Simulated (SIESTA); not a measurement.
TaF3 under changes of volume

One of the cells (15.140 Å³/atom); the others are scaled copies at fixed shape and fractional positions:

```xyz
4
Lattice="3.9270 0.0000 0.0000 0.0000 3.9270 0.0000 0.0000 0.0000 3.9270" Properties=species:S:1:pos:R:3 pbc="T T T"
Ta    0.0000    0.0000    0.0000
F     0.0000    0.0000    1.9635
F     0.0000    1.9635    0.0000
F     1.9635    0.0000    0.0000
```

```yaml
Program: SIESTA 5.4.2
Functional: PBEsol
Potentials_or_basis: PseudoDojo 0.4 standard (PBEsol files)
Basis: DZP (energy shift 0.003 Ry; two zetas on semicore shells)
Grid_cutoff: 800 Ry
Energy_shift: 0.003 Ry
k_mesh: 7 × 7 × 7
Occupations: fermi-dirac, width 0.05 eV
Spin: no spin polarisation
```

```tsv
volume (Å³/atom)	energy over the lowest point (meV/atom)	pressure (GPa)
13.953	?	?
14.250	204.15	32.9
14.547	147.71	28.2
15.140	59.35	19.7
15.437	26.41	16.0
15.734	0.00	12.6
```

Question: What does the run at 13.953 Å³/atom give?

Answer: Energy over the lowest point 270.13 meV/atom; pressure 38.5 GPa.

Worked out: A Birch-Murnaghan fit of order 3 (a polynomial in V^(-2/3)) to the other rows has no minimum within the range. It gives 269.66 meV/atom at 13.953 Å³/atom, against the run's 270.13, and -dE/dV = 37.9 GPa, against 38.5.

Energies are extrapolated to zero smearing.

Caveats: short orbitals over semicore shells can move pressures by several GPa; the basis of atomic orbitals isn't converged, which shifts pressures, moduli and gaps.

Cost: 6 timed runs behind this (PBEsol single point; inputs of 4 atoms) took 41 to 50 s of wall time each (median 44 s), on one thread of Arm Neoverse V1. Launch command of the longest: `siesta TaF3.fdf > TaF3.out 2>&1`. The hosts were shared with other jobs, which can slow a run.
